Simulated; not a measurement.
Crystal: Ti3AlC.

```
Ti Al C
1.0
     4.16994    0.00000    0.00000
     0.00000    4.16994    0.00000
     0.00000    0.00000    4.16994
Ti Al C
3 1 1
Direct
  0.00000 0.50000 0.50000
  0.50000 0.00000 0.50000
  0.50000 0.50000 0.00000
  0.00000 0.00000 0.00000
  0.50000 0.50000 0.50000
```

The cell comes from a database or a generator and needn't be the stable form of this composition.

| Item | Value |
| --- | --- |
| Program | unnamed code |
| Task | relaxation of cell and atoms |
| Functional | PBE |
| Dispersion | D3(BJ) |
| Potentials or basis | built-in PAW |
| Cutoff | 420 eV (not typed: the program's choice for these potentials) |
| k mesh | 5 × 5 × 5 |
| Occupations | fermi-dirac, width 0.05 eV |
| Spin | no spin polarisation |

At the start: volume 14.50 Å³/atom.

**Question.** How do energy, volume and symmetry change on relaxing?

**Answer.** It ends after 4 steps and the volume is 14.10 Å³/atom (-2.8 %); space group Pm-3m (No. 221, to 0.05 Å).

The path:
```
step  energy change (eV)  largest force (eV/Å)  volume (Å³)
   1              0.0000                0.0000        72.51
   2             -0.0293                0.0000        70.16
   3             -0.0298                0.0000        70.49
   4             -0.0287                0.0000        70.49
```

Final structure:
```cif
data_structure
_symmetry_space_group_name_H-M 'P 1'
_symmetry_Int_Tables_number 1
_cell_length_a 4.1309
_cell_length_b 4.1309
_cell_length_c 4.1309
_cell_angle_alpha 90.000
_cell_angle_beta 90.000
_cell_angle_gamma 90.000
_cell_volume 70.49
loop_
_atom_site_label
_atom_site_type_symbol
_atom_site_fract_x
_atom_site_fract_y
_atom_site_fract_z
_atom_site_occupancy
Ti1 Ti 0.00000 0.50000 0.50000 1
Ti2 Ti 0.50000 0.00000 0.50000 1
Ti3 Ti 0.50000 0.50000 0.00000 1
Al1 Al 0.00000 0.00000 0.00000 1
C1 C 0.50000 0.50000 0.50000 1
```

Caveat: the plane-wave basis is chosen anew once the cell has moved, so the energies of steps on either side of that aren't comparable; pairwise dispersion overbinds metals, which lowers pressure and volume.

Timing: the PBE+D3(BJ) cell relaxation behind this (5 atoms in its input) needed 3.6 s of wall time on 2 threads of Arm Neoverse V2, with a peak memory of 0.33 GiB. Command: `dft run input.yaml --threads 2 --pin off --max-ram 5632MiB --backend cpu --events-out ev --progress --plain --runs-dir out`. The host was shared with other jobs. The program was a development build.
